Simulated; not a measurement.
## NbRe, space group Cmmm: a scan of one input key

Run with the program's Python interface.

Input file `nbre.extxyz`:
```text
2
Lattice="1.59335444 -2.26168196 0.0 1.59335444 2.26168196 0.0 0.0 0.0 4.530293" Properties=species:S:1:pos:R:3 pbc="T T T"
Nb    0.00000000    0.00000000    0.00000000
Re    1.59335444    0.00000000    2.26514650
```

Script `nbre.py`:
```python
'''Editing single keys of the input for NbRe.'''

import warnings

import dft as az

FUNCTIONAL = 'PBEsol'
SIGMA = 0.1
KGRID = (9, 9, 5)


def main() -> None:
    warnings.simplefilter('ignore', az.DeckWarning)

    xtal = az.Crystal.from_extxyz('nbre.extxyz')

    calculation = (
        xtal.calculation()
        .functional(FUNCTIONAL)
        .occupations(az.OccupationsMethod.COLD, width=SIGMA)
        .basis(19 * az.Ha)
        .kpoints(*KGRID, center='gamma')
        .band_table()
    )
    typed = calculation.input()
    rows = []
    for value in [4, 6, 9]:
        edited = typed.set(az.key.basis.ecutrho_ratio, value)
        report = az.Session.from_dict(edited).plan().execute().report
        rows.append((value, report['free_energy_ev'], report['n_iterations'], len(report['eigenvalues_ev'][0]) if 'eigenvalues_ev' in report else 0))
    print(' density ratio            F eV      iterations    bands listed')
    for row in rows:
        print(f'{str(row[0]):>14s}  {row[1]:14.5f}  {row[2]:14d}  {row[3]:14d}')
    print(edited.to_yaml())


if __name__ == '__main__':
    main()
```

Running `python nbre.py` prints:
```text
 density ratio            F eV      iterations    bands listed
             4    -15232.99618               7              18
             6    -15232.99618               7              18
             9    -15232.99618               7              18
crystal:
  lattice:
    - [1.59335444, -2.26168196, 0.0]
    - [1.59335444, 2.26168196, 0.0]
    - [0.0, 0.0, 4.530293]
  atoms:
    - { symbol: Nb, position: [0.0, 0.0, 0.0] }
    - { symbol: Re, position: [0.5, 0.5, 0.5] }
basis:
  ecutwfc: 517.016338673772
  ecutrho_ratio: 9
kpoints:
  mp_grid:
    grid: [9, 9, 5]
    shift: [0.0, 0.0, 0.0]
hamiltonian:
  xc: pbesol
scf:
  occupations:
    method: cold
    width: 0.1
output:
  eigenvalues: true
```

What to keep in mind:
- Total energies depend on the potentials; only differences at equal settings carry meaning. A total without «per atom» is that of the cell as typed.
- For a metal this k-point mesh is coarse: on a finer one energies can move by several to tens of meV an atom and pressures by half a GPa or more, differences at one mesh by less.
- Spin-orbit coupling, which matters for elements this heavy, is left out.
- This cell is a computed structure, which may not be the phase found in nature.
- The whole script took 8 s on 1 thread of Arm Neoverse V2, on a shared host, peak memory 0.44 GiB.

(Lines on the test bed's own set-up are left out of the output.)
